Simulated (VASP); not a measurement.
# GaBi: band structure with TB-mBJ

GaBi:

```
Ga Bi
1.0
     0.00000    3.16672    3.16672
     3.16672    0.00000    3.16672
     3.16672    3.16672    0.00000
Ga Bi
1 1
Direct
  0.25000 0.25000 0.25000
  0.00000 0.00000 0.00000
```

The cell comes from a database or a generator and needn't be the stable form of this composition.

```json
{"Program": "VASP 6.6.1", "Task": "band structure", "Functional": "TB-mBJ", "Potentials or basis": "VASP PAW PBE potentials, release 64 (Ga_d, Bi_d)", "Cutoff": "520 eV", "k mesh": "10 × 10 × 10", "Occupations": "gaussian, width 0.03 eV", "Spin": "no spin polarisation", "Further INCAR settings": "ALGO = Normal; EDIFF = 1e-07; NBANDS = 21"}
```

```yaml
Band_gap_along_the_path: none (metal or under the smearing width)
```

Levels at the corners of the path, in eV from the Fermi level:
```csv
point,band 11,band 12,band 13,band 14,band 15,band 16,band 17,band 18
Γ,-12.19,-1.18,-0.01,-0.01,-0.01,2.97,2.97,2.98
X,-10.58,-6.40,-2.39,-2.39,1.33,1.48,8.47,8.47
X,-10.58,-6.40,-2.39,-2.39,1.33,1.48,8.47,8.47
W,-10.56,-6.28,-3.04,-2.79,3.71,3.93,4.64,5.04
W,-10.56,-6.28,-3.04,-2.79,3.71,3.93,4.64,5.04
K,-10.61,-6.26,-3.25,-2.03,1.64,3.92,6.36,6.73
K,-10.61,-6.26,-3.25,-2.03,1.64,3.92,6.36,6.73
Γ,-12.19,-1.18,-0.01,-0.01,-0.01,2.97,2.97,2.98
Γ,-12.19,-1.18,-0.01,-0.01,-0.01,2.97,2.97,2.98
L,-11.05,-6.08,-1.09,-1.09,0.15,4.00,4.00,6.63
L,-11.05,-6.08,-1.09,-1.09,0.15,4.00,4.00,6.63
U,-10.61,-6.26,-3.25,-2.03,1.64,3.92,6.36,6.73
U,-10.61,-6.26,-3.25,-2.03,1.64,3.92,6.36,6.73
W,-10.56,-6.28,-3.04,-2.79,3.71,3.93,4.64,5.04
W,-10.56,-6.28,-3.04,-2.79,3.71,3.93,4.64,5.04
L,-11.05,-6.08,-1.09,-1.09,0.15,4.00,4.00,6.63
L,-11.05,-6.08,-1.09,-1.09,0.15,4.00,4.00,6.63
K,-10.61,-6.26,-3.25,-2.03,1.64,3.92,6.36,6.73
U,-10.61,-6.26,-3.25,-2.03,1.64,3.92,6.36,6.73
X,-10.58,-6.40,-2.39,-2.39,1.33,1.48,8.47,8.47
```

Wall time 3.2 min on 1 thread of Intel(R) Xeon(R) 6975P-C (Granite Rapids) (shared host), peak memory 0.26 GiB.

Caveat: spin-orbit coupling is left out, which moves the levels of the heavy elements.
